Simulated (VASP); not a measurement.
## TmAs under changes of volume

One of the cells (23.749 Å³/atom); the others are scaled copies at fixed shape and fractional positions:

```
Tm As
1.0
     0.00000    2.87441    2.87441
     2.87441    0.00000    2.87441
     2.87441    2.87441    0.00000
Tm As
1 1
Direct
  0.00000 0.00000 0.00000
  0.50000 0.50000 0.50000
```

| Quantity | Value |
| --- | --- |
| Program | VASP 6.6.1 |
| Functional | PBE |
| Potentials or basis | VASP PAW PBE potentials, release 64 (Tm, As) |
| Cutoff | 520 eV |
| k mesh | 8 × 8 × 8 |
| Occupations | fermi-dirac, width 0.05 eV |
| Spin | collinear spin, ferromagnetic start |
| Starting moments | [2.0, 0.0] μB |

```tsv
volume (Å³/atom)	energy over the lowest point (meV/atom)	pressure (GPa)
21.886	70.76	9.1
22.352	47.24	7.2
22.818	?	?
23.749	6.57	2.3
24.215	1.48	1.0
24.680	0.00	-0.1
```

What does the run at 22.818 Å³/atom give?

Energy over the lowest point 29.03 meV/atom; pressure 5.2 GPa.

Worked out: A Birch-Murnaghan fit of order 3 (a polynomial in V^(-2/3)) to the other rows has its minimum at 24.65 Å³/atom with B0 = V·E''(V) = 60 GPa and B' = 4.0. It gives 29.02 meV/atom at 22.818 Å³/atom, against the run's 29.03, and -dE/dV = 5.4 GPa, against 5.2.

Energies are extrapolated to zero smearing.

Caveats: the magnetic or orbital state may not be the lowest; without U or exact exchange the f levels are misplaced, which can close gaps and shift moments and volumes.

Timing: 6 timed runs behind this (PBE equation of state; inputs of 2 atoms) took 3.5 to 4.6 min of wall time each (median 4.2 min), on one MPI rank of Intel Xeon Platinum 8488C (Sapphire Rapids). Launch command: `mpirun -np 1 vasp_std > vasp.out`. The hosts were shared, so the times are rough.
